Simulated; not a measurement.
Predict the output of the script below (the DFT code, driven from Python).

`tigani6_convert.py`
```python
"""Chain to YAML and back, for TiGaNi6."""

from pathlib import Path

import dft as az

SMEARING = "cold"
SIGMA = 0.15
KMESH = (7, 7, 4)
FUNCTIONAL = "pbesol"

crystal = (
    az.Lattice.from_parameters(3.56506898, 3.56506898, 7.0460429, alpha=90, beta=90, gamma=90)
    .space_group(123, hermann_mauguin="P4/mmm")
    .atom("Ti", (0.0, 0.0, 0.5))
    .atom("Ga", (0.0, 0.0, 0.0))
    .atom("Ni", (0.5, 0.5, 0.0))
    .atom("Ni", (0.5, 0.5, 0.5))
    .atom("Ni", (0.5, 0.0, 0.24810361))
    .moments(Ni=1.0)
)

model = (
    crystal.calculation()
    .spin("collinear")
    .occupations(SMEARING, width=SIGMA)
    .kpoints(*KMESH)
    .functional(FUNCTIONAL)
    .basis(19 * az.Ha)
    .relax(cell=True, pressure=2)
)
Path("written.yaml").write_text(model.to_yaml())
back = az.Calculation.from_yaml("written.yaml")
print(back.to_python())
print("same input:", back.to_yaml() == model.to_yaml())
```

```console
$ python tigani6_convert.py
(
    az.Lattice.from_parameters(3.56506898, 3.56506898, 7.0460429, alpha=90.0, beta=90.0, gamma=90.0)
    .space_group(123, hermann_mauguin="P4/mmm")
    .atom("Ti", (0.0, 0.0, 0.5))
    .atom("Ga", (0.0, 0.0, 0.0))
    .atom("Ni", (0.5, 0.5, 0.0))
    .atom("Ni", (0.5, 0.5, 0.5))
    .atom("Ni", (0.5, 0.0, 0.24810361))
    .moments({"Ni": 1.0})
    .calculation()
    .basis(cutoff=517.016338673772)
    .kpoints(7, 7, 4)
    .functional("pbesol")
    .spin("collinear")
    .occupations(method="cold", width=0.15)
    .relax(cell=True, pressure=2.0)
)

same input: True
```

It writes `written.yaml`:
```yaml
crystal:
  lattice:
    a: 3.56506898
    b: 3.56506898
    c: 7.0460429
    alpha: 90.0
    beta: 90.0
    gamma: 90.0
  space_group: 123
  setting:
    hermann_mauguin: P4/mmm
  atoms:
    - { symbol: Ti, position: [0.0, 0.0, 0.5] }
    - { symbol: Ga, position: [0.0, 0.0, 0.0] }
    - { symbol: Ni, position: [0.5, 0.5, 0.0] }
    - { symbol: Ni, position: [0.5, 0.5, 0.5] }
    - { symbol: Ni, position: [0.5, 0.0, 0.24810361] }
basis:
  ecutwfc: 517.016338673772
kpoints:
  mp_grid:
    grid: [7, 7, 4]
hamiltonian:
  xc: pbesol
magnetization:
  spin_polarized: true
  per_species:
    Ni: 1.0
scf:
  occupations:
    method: cold
    width: 0.15
relax:
  cell:
    p_target: 2.0
```

The input is only written out: it wasn't run, and its settings aren't tested. The structure comes from a database and needn't be a stable phase.

Timing: the run behind this (8 atoms in its input) needed 0.4 s (wall time) on one thread of Arm Neoverse V1. The host was shared, and the program was a development build.
